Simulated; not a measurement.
EuNi2As2:

```
Eu As Ni
1.0
    -2.04372    2.04372    5.06339
     2.04372   -2.04372    5.06339
     2.04372    2.04372   -5.06339
Eu As Ni
1 2 2
Direct
  0.00000 0.00000 0.00000
  0.36460 0.36460 0.00000
  0.63540 0.63540 0.00000
  0.25000 0.75000 0.50000
  0.75000 0.25000 0.50000
```

The cell is a database's computed one.

* Program: an electronic-structure code
* Task: relaxation of cell and atoms
* Functional: PBEsol
* Dispersion: D3(BJ)
* Potentials or basis: built-in PAW
* Cutoff: 420 eV (not typed: the program's choice for these potentials)
* k mesh: 9 × 9 × 9
* Occupations: fermi-dirac, width 0.05 eV
* Spin: collinear spin, ferromagnetic start
* Starting moments: [7.0, 0.0, 0.0, 1.0, 1.0] μB

At the start: volume 16.92 Å³/atom.

**Question.** How do energy, volume and symmetry change on relaxing?

**Answer.** It ends after 5 steps and the volume is 15.52 Å³/atom (-8.3 %); space group I4/mmm (No. 139, to 0.05 Å); moment 6.72 μB per cell.

Step by step:
```tsv
step	energy change (eV)	largest force (eV/Å)	volume (Å³)
1	0.0000	0.1351	84.59
2	-0.1902	0.3485	77.38
3	-0.1974	0.0063	77.92
4	-0.1981	0.0044	77.58
5	-0.1955	0.0048	77.58
```

Final structure:
```xyz
5
Lattice="-1.9888 1.9888 4.9030 1.9888 -1.9888 4.9030 1.9888 1.9888 -4.9030" Properties=species:S:1:pos:R:3 pbc="T T T"
Eu    0.0000    0.0000    0.0000
As    0.0000    0.0000    3.6313
As    0.0000    0.0000    6.1746
Ni    1.9888    0.0000    2.4515
Ni    0.0000    1.9888    2.4515
```

Caveat: the plane-wave basis is chosen anew once the cell has moved, so the energies of steps on either side of that aren't comparable; without U or exact exchange the f levels are misplaced, which can close gaps and shift moments and volumes; the PAW data sets come from PBE, with cores solved anew for the run's functional, which leaves a small shift of forces and pressure.

The PBEsol+D3(BJ) cell relaxation behind this (5 atoms in its input) took 72 s of wall time on 2 threads of Intel Xeon 6975P-C (Granite Rapids), with a peak memory of 0.82 GiB. The command was `dft run input.yaml --threads 2 --pin off --max-ram 5632MiB --backend cpu --events-out ev --progress --plain --runs-dir out`. The host was shared with other jobs. The program was a development build.
